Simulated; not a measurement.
Calculated O-17 NMR of the central transition for NaH2C2N3O

Cell: a Materials Project structure (computed, not necessarily an observed phase).

```yaml
crystal:
  lattice:
    - [10.30280, 0.00000, 0.00000]
    - [-5.15140, 8.92249, 0.00000]
    - [0.00000, 0.00000, 6.59845]
  atoms:
    - { symbol: Na, position: [0.00000, 0.59330, 0.50000] }
    - { symbol: Na, position: [0.00000, 0.59330, 0.00000] }
    - { symbol: Na, position: [0.40670, 0.40670, 0.00000] }
    - { symbol: Na, position: [0.40670, 0.40670, 0.50000] }
    - { symbol: Na, position: [0.59330, 0.00000, 0.00000] }
    - { symbol: Na, position: [0.59330, 0.00000, 0.50000] }
    - { symbol: H, position: [0.17012, 0.81313, 0.75000] }
    - { symbol: H, position: [0.30501, 0.78169, 0.75000] }
    - { symbol: H, position: [0.21831, 0.52331, 0.75000] }
    - { symbol: H, position: [0.18687, 0.35699, 0.75000] }
    - { symbol: H, position: [0.47669, 0.69500, 0.75000] }
    - { symbol: H, position: [0.64301, 0.82988, 0.75000] }
    - { symbol: H, position: [0.35699, 0.18687, 0.25000] }
    - { symbol: H, position: [0.52331, 0.21831, 0.25000] }
    - { symbol: H, position: [0.69500, 0.47669, 0.25000] }
    - { symbol: H, position: [0.82988, 0.64301, 0.25000] }
    - { symbol: H, position: [0.78169, 0.30501, 0.25000] }
    - { symbol: H, position: [0.81313, 0.17012, 0.25000] }
    - { symbol: C, position: [0.06207, 0.91439, 0.25000] }
    - { symbol: C, position: [0.26350, 0.87707, 0.25000] }
    - { symbol: C, position: [0.12293, 0.38644, 0.25000] }
    - { symbol: C, position: [0.08561, 0.14768, 0.25000] }
    - { symbol: C, position: [0.14768, 0.08561, 0.75000] }
    - { symbol: C, position: [0.61356, 0.73650, 0.25000] }
    - { symbol: C, position: [0.38644, 0.12293, 0.75000] }
    - { symbol: C, position: [0.85232, 0.93793, 0.25000] }
    - { symbol: C, position: [0.73650, 0.61356, 0.75000] }
    - { symbol: C, position: [0.93793, 0.85232, 0.75000] }
    - { symbol: C, position: [0.87707, 0.26350, 0.75000] }
    - { symbol: C, position: [0.91439, 0.06207, 0.75000] }
    - { symbol: N, position: [0.08946, 0.93529, 0.75000] }
    - { symbol: N, position: [0.11900, 0.81976, 0.25000] }
    - { symbol: N, position: [0.08144, 0.47495, 0.25000] }
    - { symbol: N, position: [0.39351, 0.91856, 0.25000] }
    - { symbol: N, position: [0.06471, 0.15417, 0.75000] }
    - { symbol: N, position: [0.18024, 0.29924, 0.25000] }
    - { symbol: N, position: [0.15417, 0.06471, 0.25000] }
    - { symbol: N, position: [0.29924, 0.18024, 0.75000] }
    - { symbol: N, position: [0.52505, 0.60649, 0.25000] }
    - { symbol: N, position: [0.70076, 0.88100, 0.25000] }
    - { symbol: N, position: [0.60649, 0.52505, 0.75000] }
    - { symbol: N, position: [0.84583, 0.91054, 0.75000] }
    - { symbol: N, position: [0.47495, 0.08144, 0.75000] }
    - { symbol: N, position: [0.91054, 0.84583, 0.25000] }
    - { symbol: N, position: [0.88100, 0.70076, 0.75000] }
    - { symbol: N, position: [0.91856, 0.39351, 0.75000] }
    - { symbol: N, position: [0.81976, 0.11900, 0.75000] }
    - { symbol: N, position: [0.93529, 0.08946, 0.25000] }
    - { symbol: O, position: [0.19561, 0.73031, 0.75000] }
    - { symbol: O, position: [0.26969, 0.46530, 0.75000] }
    - { symbol: O, position: [0.53470, 0.80439, 0.75000] }
    - { symbol: O, position: [0.46530, 0.26969, 0.25000] }
    - { symbol: O, position: [0.80439, 0.53470, 0.25000] }
    - { symbol: O, position: [0.73031, 0.19561, 0.25000] }
```

Sites (sets of like atoms) are named by element and the number of their first atom in this list.

Level of theory: DFT, r2SCAN, plane waves and PAW, scalar-relativistic, 500 eV cutoff, Γ-centred 3×3×3 k-points, Fermi–Dirac smearing 0.02 eV.

O-17 has I = 5/2 and Q = -25.58 mb (Pyykkö 2018); at 7.05 T its Larmor frequency is ν₀ = 40.7 MHz. Only the quadrupole interaction is simulated: positions count from each site's isotropic chemical shift, and J coupling is left out, as are shift anisotropy and dipolar coupling, which fast spinning averages.

(1) What does the O-17 spectrum (fast magic-angle spinning) show for each site?

Results:

(1) 

```csv
site,first shell,C_Q (MHz),η,P_Q (MHz),δ_QIS (ppm),breadth (kHz)
O,"2 H at 0.98–1.01 Å, angle 105°; also 2 Na at 2.44 Å",8.75,0.86,9.78,-346,31.7
```

δ_QIS = −(ν_Q²/30ν₀²)[I(I+1) − 3/4](1 + η²/3) × 10⁶ ppm with ν_Q = 3|C_Q|/[2I(2I−1)]; it falls as 1/B₀² in ppm, and the breadth as 1/B₀ in kHz.

The broadest static pattern spans 105 kHz. The table holds for spinning faster than that; slower spinning leaves sidebands.

At this cell the principal stresses reach 5 GPa in size with r2SCAN, which can matter for small gradients. The largest force is 1.3 eV/Å, so the atoms aren't at the calculated equilibrium and relaxing them would move these values.

The run took 2.5 min of wall time (2.4 min of CPU time) and 2.3 GiB at its peak, on 1 thread of Intel Xeon Platinum 8375C CPU @ 2.90GHz (Ice Lake) (x86_64; 32 cores open to the job, memory cap 2.5 GiB, no GPU), a shared host with a load of 0.3 a core.
